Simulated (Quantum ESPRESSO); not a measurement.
# CeIn3 (Pm-3m) in Quantum ESPRESSO: reference runs

Reference runs on CeIn3: the cell as given, then over a range of volumes.

Program: Quantum ESPRESSO 7.5. These are calculated values, not measurements. Logs are shortened: lines on timing, memory, paths and dates and some standing lists are left out, and cuts for length are marked.

## (1) The structure

Symmetry: Pm-3m, No. 221, cubic system. The conventional cell has a = 4.691 Å, b = 4.691 Å, c = 4.691 Å, α = 90.00°, β = 90.00°, γ = 90.00°. Around Ce (site symmetry m-3m) lie 12 In at 3.32 Å. In (site symmetry 4/mmm) has 4 Ce at 3.32 Å and 8 In at 3.32 Å as nearest neighbours.

## (2) Single point, PBEsol, collinear spin, ferromagnetic start

The input, pw.in:

```
&CONTROL
  calculation = 'scf'
  prefix = 'pwscf'
  outdir = './tmp'
  pseudo_dir = './pseudo'
  tprnfor = .true.
  tstress = .true.
  disk_io = 'low'
/
&SYSTEM
  ibrav = 0
  nat = 4
  ntyp = 2
  ecutwfc = 55
  ecutrho = 440
  nbnd = 38
  input_dft = 'pbesol'
  occupations = 'smearing'
  smearing = 'fd'
  degauss = 0.00367493
  nspin = 2
  starting_magnetization(1) = 0.0833
  starting_magnetization(2) = 0
/
&ELECTRONS
  conv_thr = 8d-10
  electron_maxstep = 120
  mixing_beta = 0.3
/
ATOMIC_SPECIES
Ce   140.1160 Ce.paw.z_12.atompaw.wentzcovitch.v1.2.upf
In   114.8180 In.pbe-dn-rrkjus_psl.0.2.2.UPF
CELL_PARAMETERS angstrom
   4.6907400000    0.0000000000    0.0000000000
   0.0000000000    4.6907400000    0.0000000000
   0.0000000000    0.0000000000    4.6907400000
ATOMIC_POSITIONS crystal
Ce     0.0000000000    0.0000000000    0.0000000000
In     0.5000000000    0.5000000000    0.0000000000
In     0.5000000000    0.0000000000    0.5000000000
In     0.0000000000    0.5000000000    0.5000000000
K_POINTS automatic
6 6 6 0 0 0
```

The input, pp_density.in:

```
&INPUTPP
  prefix = 'pwscf'
  outdir = './tmp'
  filplot = 'density.dat'
  plot_num = 0
/
&PLOT
  nfile = 1
  filepp(1) = 'density.dat'
  iflag = 3
  output_format = 6
  fileout = 'density.cube'
/
```

The input, pp_potential.in:

```
&INPUTPP
  prefix = 'pwscf'
  outdir = './tmp'
  filplot = 'potential.dat'
  plot_num = 11
/
&PLOT
  nfile = 1
  filepp(1) = 'potential.dat'
  iflag = 3
  output_format = 6
  fileout = 'potential.cube'
/
```

The input, pp_spin.in:

```
&INPUTPP
  prefix = 'pwscf'
  outdir = './tmp'
  filplot = 'spin.dat'
  plot_num = 6
/
&PLOT
  nfile = 1
  filepp(1) = 'spin.dat'
  iflag = 3
  output_format = 6
  fileout = 'spin.cube'
/
```

Potentials or basis: SSSP 1.3 efficiency PBE.

Run with:

```sh
> OMP_NUM_THREADS=1 mpirun -n 2 pw.x -nk 2 -in pw.in > pw.out
> OMP_NUM_THREADS=1 mpirun -n 1 pp.x -in pp_density.in > pp_density.out
> OMP_NUM_THREADS=1 mpirun -n 1 pp.x -in pp_potential.in > pp_potential.out
> OMP_NUM_THREADS=1 mpirun -n 1 pp.x -in pp_spin.in > pp_spin.out
```

pw.out:

```text
This program is part of the open-source Quantum ESPRESSO suite
     for quantum simulation of materials; please cite
         "P. Giannozzi et al., J. Phys.:Condens. Matter 21 395502 (2009);
         "P. Giannozzi et al., J. Phys.:Condens. Matter 29 465901 (2017);
         "P. Giannozzi et al., J. Chem. Phys. 152 154105 (2020);
     in publications or presentations arising from this work. More details at

     file Ce.paw.z_12.atompaw.wentzcovitch.v1.2.upf: wavefunction(s)  6S 0P 5D 0D 4F 0F renormalized
     file In.pbe-dn-rrkjus_psl.0.2.2.UPF: wavefunction(s)  5S renormalized

     IMPORTANT: XC functional enforced from input :
     Exchange-correlation= PBESOL
                           (   1   4  10   8   0   0   0)
     Any further DFT definition will be discarded
     Please, verify this is what you really want

     Message from routine setup:
     using ibrav=0 with symmetry is DISCOURAGED, use correct ibrav instead

     K-points division:     npool     =       2
     Subspace diagonalization in iterative solution of the eigenvalue problem:
     a serial algorithm will be used

     G-vector sticks info
     --------------------
     sticks:   dense  smooth     PW     G-vecs:    dense   smooth      PW
     Sum        2749    1369    405               108671    38401    6043

     Using Slab Decomposition

     bravais-lattice index     =            0
     lattice parameter (alat)  =       8.8642  a.u.
     unit-cell volume          =     696.4993 (a.u.)^3
     number of atoms/cell      =            4
     number of atomic types    =            2
     number of electrons       =        51.00
     number of Kohn-Sham states=           38
     kinetic-energy cutoff     =      55.0000  Ry
     charge density cutoff     =     440.0000  Ry
     scf convergence threshold =      8.0E-10
     mixing beta               =       0.3000
     number of iterations used =            8  plain     mixing
     Exchange-correlation= PBESOL
                           (   1   4  10   8   0   0   0)

     celldm(1)=   8.864214  celldm(2)=   0.000000  celldm(3)=   0.000000
     celldm(4)=   0.000000  celldm(5)=   0.000000  celldm(6)=   0.000000

     crystal axes: (cart. coord. in units of alat)
               a(1) = (   1.000000   0.000000   0.000000 )
               a(2) = (   0.000000   1.000000   0.000000 )
               a(3) = (   0.000000   0.000000   1.000000 )

     reciprocal axes: (cart. coord. in units 2 pi/alat)
               b(1) = (  1.000000  0.000000  0.000000 )
               b(2) = (  0.000000  1.000000  0.000000 )
               b(3) = (  0.000000  0.000000  1.000000 )

     PseudoPot. # 1 for Ce read from file:
     Ce.paw.z_12.atompaw.wentzcovitch.v1.2.upf
     Pseudo is Projector augmented-wave + core cor, Zval = 12.0
     Generated using ATOMPAW code
     Shape of augmentation charge: BESSEL
     Using radial grid of 1102 points,  8 beta functions with:
                l(1) =   0
                l(2) =   0
                l(3) =   1
                l(4) =   1
                l(5) =   2
                l(6) =   2
                l(7) =   3
                l(8) =   3
     Q(r) pseudized with 0 coefficients

     PseudoPot. # 2 for In read from file:
     In.pbe-dn-rrkjus_psl.0.2.2.UPF
     Pseudo is Ultrasoft + core correction, Zval = 13.0
     Generated using "atomic" code by A. Dal Corso  v.5.0.99 svn rev. 10869
     Using radial grid of 1241 points,  6 beta functions with:
                l(1) =   0
                l(2) =   0
                l(3) =   1
                l(4) =   1
                l(5) =   2
                l(6) =   2
     Q(r) pseudized with 0 coefficients

     atomic species   valence    mass     pseudopotential
     Ce               12.00   140.11600     Ce( 1.00)
     In               13.00   114.81800     In( 1.00)

     Starting magnetic structure
     atomic species   magnetization
     Ce              0.083
     In              0.000

     48 Sym. Ops., with inversion, found

   Cartesian axes

     site n.     atom                  positions (alat units)
         1        Ce     tau(   1) = (   0.0000000   0.0000000   0.0000000  )
         2        In     tau(   2) = (   0.5000000   0.5000000   0.0000000  )
         3        In     tau(   3) = (   0.5000000   0.0000000   0.5000000  )
         4        In     tau(   4) = (   0.0000000   0.5000000   0.5000000  )

     number of k points=    20  Fermi-Dirac smearing, width (Ry)=  0.0037
                       cart. coord. in units 2pi/alat
        k(    1) = (   0.0000000   0.0000000   0.0000000), wk =   0.0046296
        k(    2) = (   0.0000000   0.0000000   0.1666667), wk =   0.0277778
        k(    3) = (   0.0000000   0.0000000   0.3333333), wk =   0.0277778
        k(    4) = (   0.0000000   0.0000000  -0.5000000), wk =   0.0138889
        k(    5) = (   0.0000000   0.1666667   0.1666667), wk =   0.0555556
        k(    6) = (   0.0000000   0.1666667   0.3333333), wk =   0.1111111
[... 12 lines left out ...]
        k(   19) = (   0.3333333  -0.5000000  -0.5000000), wk =   0.0277778
        k(   20) = (  -0.5000000  -0.5000000  -0.5000000), wk =   0.0046296

     Dense  grid:   108671 G-vectors     FFT dimensions: (  60,  60,  60)

     Smooth grid:    38401 G-vectors     FFT dimensions: (  45,  45,  45)

     Generating pointlists ...
     new r_m :   0.2917 (alat units)  2.5855 (a.u.) for type    1
     new r_m :   0.2917 (alat units)  2.5855 (a.u.) for type    2

     Initial potential from superposition of free atoms

     starting charge      50.9819, renormalised to      51.0000
     Starting wfcs are   59 randomized atomic wfcs
     Checking if some PAW data can be deallocated...

     Self-consistent Calculation

     iteration #  1     ecut=    55.00 Ry     beta= 0.30
     Davidson diagonalization with overlap
     ethr =  1.00E-02,  avg # of iterations =  2.1

     total energy              =    -908.29982931 Ry
     estimated scf accuracy    <       1.13054980 Ry

     total magnetization       =     2.28 Bohr mag/cell
     absolute magnetization    =     2.29 Bohr mag/cell

     iteration #  2     ecut=    55.00 Ry     beta= 0.30
     Davidson diagonalization with overlap
     ethr =  2.22E-03,  avg # of iterations =  4.5

     total energy              =    -908.91187044 Ry
     estimated scf accuracy    <       1.58549927 Ry

     total magnetization       =     0.12 Bohr mag/cell
     absolute magnetization    =     0.13 Bohr mag/cell
[... 231 lines left out ...]
     total energy              =    -908.84076374 Ry
     estimated scf accuracy    <          1.9E-09 Ry

     total magnetization       =     0.76 Bohr mag/cell
     absolute magnetization    =     0.77 Bohr mag/cell

     iteration # 23     ecut=    55.00 Ry     beta= 0.30
     Davidson diagonalization with overlap
     ethr =  1.62E-12,  avg # of iterations =  2.1

     negative rho (up, down):  0.000E+00 1.262E-04

     Magnetic moment per site  (integrated on atomic sphere of radius R)
     atom   1 (R=0.292)  charge=  9.8072  magn=  0.6851
     atom   2 (R=0.292)  charge= 11.9177  magn=  0.0069
     atom   3 (R=0.292)  charge= 11.9177  magn=  0.0069
     atom   4 (R=0.292)  charge= 11.9177  magn=  0.0069

     End of self-consistent calculation

 ------ SPIN UP ------------

          k = 0.0000 0.0000 0.0000 (  4801 PWs)   bands (ev):

   -23.1972  -5.9578  -5.9578  -5.9578  -2.9395  -2.9395  -2.9395  -2.9319
    -2.7702  -2.7702  -2.6500  -2.6500  -2.6500  -2.5605  -2.5605  -2.4198
    -2.3986  -2.3986  -2.3986   2.8379   8.5883   8.5883  10.3537  10.3537
    10.3537  11.5165  11.5165  11.5165  11.8852  12.1095  12.1095  12.1095
    13.6683  13.6683  13.6683  15.0629  15.1789  15.1789

          k = 0.0000 0.0000 0.1667 (  4817 PWs)   bands (ev):

   -23.1963  -5.9992  -5.9659  -5.9659  -2.9320  -2.9034  -2.9034  -2.9028
    -2.7582  -2.7476  -2.6574  -2.6346  -2.6346  -2.5766  -2.5600  -2.4372
    -2.4358  -2.4358  -2.3985   3.0777   7.7036   8.7446  10.3194  10.3194
    10.9094  11.4448  11.5088  11.5088  11.8829  12.0230  12.0230  12.1539
    13.5119  13.5119  13.6069  13.6871  15.2173  16.0123

          k = 0.0000 0.0000 0.3333 (  4837 PWs)   bands (ev):
[... 121 lines left out ...]
   -23.1891  -6.0584  -6.0498  -6.0258  -2.8321  -2.8001  -2.7794  -2.7668
    -2.7557  -2.7557  -2.7013  -2.6497  -2.6195  -2.6007  -2.5994  -2.5926
    -2.4903  -2.4613  -2.4345   5.6221   6.4891   6.9727   9.3246   9.6884
    10.0891  10.6679  11.6739  11.6772  11.7177  11.8373  11.8448  11.8645
    12.0386  14.5029  14.9167  15.3922  15.4671  16.4280

          k = 0.3333-0.5000-0.5000 (  4772 PWs)   bands (ev):

   -23.1885  -6.0477  -6.0477  -6.0312  -2.8134  -2.8134  -2.8133  -2.7856
    -2.7573  -2.7573  -2.7412  -2.6307  -2.6133  -2.6133  -2.6021  -2.5998
    -2.4488  -2.4432  -2.4432   6.0638   6.6296   6.6296   9.0492   9.5397
    10.2879  10.2879  11.6823  11.6823  11.7023  11.8446  11.8446  11.8557
    12.0137  14.6261  14.7224  16.0363  16.0367  16.2073

          k =-0.5000-0.5000-0.5000 (  4776 PWs)   bands (ev):

   -23.1879  -6.0367  -6.0367  -6.0367  -2.8272  -2.8272  -2.8272  -2.8199
    -2.7633  -2.7633  -2.7633  -2.6188  -2.6188  -2.6188  -2.6013  -2.6013
    -2.4260  -2.4260  -2.4260   6.6229   6.6229   6.6229   8.1009  10.1035
    10.1035  10.1035  11.6871  11.6871  11.6871  11.8519  11.8519  11.8519
    12.0028  14.7818  14.7818  14.9797  16.3054  16.3054

 ------ SPIN DOWN ----------

          k = 0.0000 0.0000 0.0000 (  4801 PWs)   bands (ev):

   -22.8704  -5.7055  -5.7055  -5.7055  -2.9388  -2.9388  -2.9388  -2.9318
    -2.7682  -2.7682  -2.6479  -2.6479  -2.6479  -2.5603  -2.5603  -2.4188
    -2.3986  -2.3986  -2.3986   2.8607   8.6244   8.6244  10.4053  10.4053
    10.4053  12.0344  12.0344  12.0344  12.1892  12.4402  12.4402  12.4402
    13.7978  13.7978  13.7978  15.1042  15.2548  15.2548

          k = 0.0000 0.0000 0.1667 (  4817 PWs)   bands (ev):

   -22.8694  -5.7495  -5.7148  -5.7148  -2.9315  -2.9025  -2.9025  -2.9022
    -2.7558  -2.7457  -2.6551  -2.6314  -2.6314  -2.5762  -2.5598  -2.4362
    -2.4358  -2.4358  -2.3986   3.1014   7.7339   8.7828  10.3708  10.3708
    10.9955  11.8995  12.0005  12.0005  12.1865  12.3657  12.3657  12.4623
    13.6566  13.6566  13.7698  13.8179  15.2855  16.0569

          k = 0.0000 0.0000 0.3333 (  4837 PWs)   bands (ev):
[... 121 lines left out ...]
   -22.8619  -5.8110  -5.8037  -5.7771  -2.8321  -2.7999  -2.7794  -2.7659
    -2.7549  -2.7503  -2.7006  -2.6484  -2.6179  -2.5987  -2.5972  -2.5899
    -2.4892  -2.4605  -2.4341   5.6423   6.5173   6.9999   9.3438   9.7478
    10.1440  10.7292  12.1798  12.1808  12.2098  12.2270  12.2503  12.2827
    12.3316  14.6323  15.0401  15.5135  15.5899  16.5442

          k = 0.3333-0.5000-0.5000 (  4772 PWs)   bands (ev):

   -22.8613  -5.7995  -5.7995  -5.7833  -2.8135  -2.8135  -2.8134  -2.7806
    -2.7565  -2.7565  -2.7403  -2.6300  -2.6121  -2.6121  -2.5989  -2.5977
    -2.4483  -2.4425  -2.4425   6.0836   6.6563   6.6563   9.0609   9.5935
    10.3449  10.3449  12.1879  12.1879  12.2056  12.2434  12.2434  12.2677
    12.3133  14.7624  14.8495  16.0193  16.1607  16.1607

          k =-0.5000-0.5000-0.5000 (  4776 PWs)   bands (ev):

   -22.8606  -5.7875  -5.7875  -5.7875  -2.8273  -2.8273  -2.8273  -2.8163
    -2.7624  -2.7624  -2.7624  -2.6180  -2.6180  -2.6180  -2.5991  -2.5991
    -2.4255  -2.4255  -2.4255   6.6489   6.6489   6.6489   8.1036  10.1559
    10.1559  10.1559  12.1985  12.1985  12.1985  12.2506  12.2506  12.2506
    12.3050  14.9208  14.9208  15.0796  16.4433  16.4433

     the Fermi energy is    11.5024 ev

!    total energy              =    -908.84076374 Ry
     estimated scf accuracy    <          1.1E-10 Ry
     smearing contrib. (-TS)   =      -0.00480048 Ry
     internal energy E=F+TS    =    -908.83596326 Ry

     The total energy is F=E-TS. E is the sum of the following terms:
     one-electron contribution =    -127.33717042 Ry
     hartree contribution      =     108.72124235 Ry
     xc contribution           =    -155.38188637 Ry
     ewald contribution        =    -336.52139625 Ry
     one-center paw contrib.   =    -398.31675256 Ry

     total magnetization       =     0.76 Bohr mag/cell
     absolute magnetization    =     0.77 Bohr mag/cell

     convergence has been achieved in  23 iterations

     negative rho (up, down):  0.000E+00 1.262E-04

     Forces acting on atoms (cartesian axes, Ry/au):

     atom    1 type  1   force =     0.00000000    0.00000000    0.00000000
     atom    2 type  2   force =     0.00000000    0.00000000    0.00000000
     atom    3 type  2   force =     0.00000000    0.00000000    0.00000000
     atom    4 type  2   force =     0.00000000    0.00000000    0.00000000

     Total force =     0.000000     Total SCF correction =     0.000000

     Computing stress (Cartesian axis) and pressure

     negative rho (up, down):  0.000E+00 1.262E-04
          total   stress  (Ry/bohr**3)                   (kbar)     P=      -24.73
  -0.00016811   0.00000000   0.00000000          -24.73        0.00        0.00
   0.00000000  -0.00016811   0.00000000            0.00      -24.73        0.00
   0.00000000   0.00000000  -0.00016811            0.00        0.00      -24.73

=------------------------------------------------------------------------------=
   JOB DONE.
=------------------------------------------------------------------------------=
```

Wall time 4.4 min (2 MPI ranks of Arm Neoverse V1, shared host); peak memory 1.3 GiB.

Results:

```yaml
Free_energy: -12365.4085 eV
Pressure: -2.5 GPa
Band_gap_on_the_k_mesh: none (metal or under the smearing width)
Net_moment: 0.76 μB per cell
Absolute_moment: 0.77 μB per cell
Site_moments: Ce +0.69; In +0.01 μB
Valence_electrons_inside_the_program's_atomic_spheres: Ce 9.81; In 11.92
```

Levels at points of the mesh, in eV from the Fermi level:
Spin up:
| k point | band 23 | band 24 | band 25 | band 26 | band 27 | band 28 | band 29 | band 30 |
| --- | --- | --- | --- | --- | --- | --- | --- | --- |
| (0.00, 0.00, 0.00) | -1.15 | -1.15 | -1.15 | 0.01 | 0.01 | 0.01 | 0.38 | 0.61 |
| (0.00, 0.00, -0.50) | -1.40 | -1.40 | -1.07 | 0.03 | 0.03 | 0.23 | 0.35 | 0.35 |
| (0.00, -0.50, -0.50) | -3.14 | -0.41 | -0.41 | 0.10 | 0.10 | 0.21 | 0.25 | 0.29 |
| (-0.50, -0.50, -0.50) | -3.40 | -1.40 | -1.40 | -1.40 | 0.18 | 0.18 | 0.18 | 0.35 |
Spin down:
```csv
k point,band 22,band 23,band 24,band 25,band 26,band 27,band 28,band 29
"(0.00, 0.00, 0.00)",-2.88,-1.10,-1.10,-1.10,0.53,0.53,0.53,0.69
"(0.00, 0.00, -0.50)",-1.73,-1.35,-1.35,-1.00,0.45,0.45,0.57,0.68
"(0.00, -0.50, -0.50)",-4.82,-3.09,-0.33,-0.33,0.48,0.53,0.53,0.73
"(-0.50, -0.50, -0.50)",-4.85,-3.40,-1.35,-1.35,-1.35,0.70,0.70,0.70
```

Caveat: the potentials were made for another functional, which shifts forces and pressure; the magnetic or orbital state may not be the lowest; spin-orbit coupling is left out, which moves the levels of the heavy elements; without U or exact exchange the f levels are misplaced, which can close gaps and shift moments and volumes.

## (3) Single point, PBEsol, collinear spin, ferromagnetic start, 24.25 Å³/atom

Changes to pw.in since step 2:

```diff
@@ -7,3 +7,3 @@
   tstress = .true.
-  disk_io = 'low'
+  disk_io = 'nowf'
 /
@@ -33,5 +33,5 @@
 CELL_PARAMETERS angstrom
-   4.6907400000    0.0000000000    0.0000000000
-   0.0000000000    4.6907400000    0.0000000000
-   0.0000000000    0.0000000000    4.6907400000
+   4.5949837436    0.0000000000    0.0000000000
+   0.0000000000    4.5949837436    0.0000000000
+   0.0000000000    0.0000000000    4.5949837436
 ATOMIC_POSITIONS crystal
```

Potentials or basis: SSSP 1.3 efficiency PBE.

Run with:

```sh
> OMP_NUM_THREADS=1 mpirun -n 2 pw.x -nk 2 -in pw.in > pw.out
```

Run time: 4.3 min. Hardware: 2 MPI ranks of Arm Neoverse V1, shared host; peak memory 1.2 GiB.

Results (log left out):

- Free energy: -12365.4341 eV
- Pressure: 1.3 GPa
- Band gap on the k mesh: none (metal or under the smearing width)
- Net moment: 0.67 μB per cell
- Absolute moment: 0.67 μB per cell
- Site moments: Ce +0.59; In +0.01 μB
- Valence electrons inside the program's atomic spheres: Ce 9.75; In 11.86

Caveat: the potentials were made for another functional, which shifts forces and pressure; the magnetic or orbital state may not be the lowest; spin-orbit coupling is left out, which moves the levels of the heavy elements; without U or exact exchange the f levels are misplaced, which can close gaps and shift moments and volumes.

## (4) Single point, PBEsol, collinear spin, ferromagnetic start, 24.77 Å³/atom

Changes to pw.in since step 3:

```diff
@@ -33,5 +33,5 @@
 CELL_PARAMETERS angstrom
-   4.5949837436    0.0000000000    0.0000000000
-   0.0000000000    4.5949837436    0.0000000000
-   0.0000000000    0.0000000000    4.5949837436
+   4.6273438502    0.0000000000    0.0000000000
+   0.0000000000    4.6273438502    0.0000000000
+   0.0000000000    0.0000000000    4.6273438502
 ATOMIC_POSITIONS crystal
```

Run with:

```sh
> OMP_NUM_THREADS=1 mpirun -n 2 pw.x -nk 2 -in pw.in > pw.out
```

It took 3.6 min on 2 MPI ranks of Arm Neoverse V1, shared host; peak memory 1.3 GiB.

The run converged. Its results:

```yaml
Free_energy: -12365.4420 eV
Pressure: -0.1 GPa
Band_gap_on_the_k_mesh: none (metal or under the smearing width)
Net_moment: 0.70 μB per cell
Absolute_moment: 0.71 μB per cell
Site_moments: Ce +0.62; In +0.01 μB
Valence_electrons_inside_the_program's_atomic_spheres: Ce 9.77; In 11.88
```

Caveat: the potentials were made for another functional, which shifts forces and pressure; the magnetic or orbital state may not be the lowest; spin-orbit coupling is left out, which moves the levels of the heavy elements; without U or exact exchange the f levels are misplaced, which can close gaps and shift moments and volumes.

## (5) Single point, PBEsol, collinear spin, ferromagnetic start, 25.29 Å³/atom

Changes to pw.in since step 4:

```diff
@@ -33,5 +33,5 @@
 CELL_PARAMETERS angstrom
-   4.6273438502    0.0000000000    0.0000000000
-   0.0000000000    4.6273438502    0.0000000000
-   0.0000000000    0.0000000000    4.6273438502
+   4.6592575749    0.0000000000    0.0000000000
+   0.0000000000    4.6592575749    0.0000000000
+   0.0000000000    0.0000000000    4.6592575749
 ATOMIC_POSITIONS crystal
```

Run with:

```sh
> OMP_NUM_THREADS=1 mpirun -n 2 pw.x -nk 2 -in pw.in > pw.out
```

Wall time 3.9 min (2 MPI ranks of Arm Neoverse V1, shared host); peak memory 1.3 GiB.

Results (log left out):

| Quantity | Value |
| --- | --- |
| Free energy | -12365.4328 eV |
| Pressure | -1.4 GPa |
| Band gap on the k mesh | none (metal or under the smearing width) |
| Net moment | 0.73 μB per cell |
| Absolute moment | 0.74 μB per cell |
| Site moments | Ce +0.66; In +0.01 μB |
| Valence electrons inside the program's atomic spheres | Ce 9.79; In 11.90 |

Caveat: the potentials were made for another functional, which shifts forces and pressure; the magnetic or orbital state may not be the lowest; spin-orbit coupling is left out, which moves the levels of the heavy elements; without U or exact exchange the f levels are misplaced, which can close gaps and shift moments and volumes.

(Part 1 of 2 ends here.)
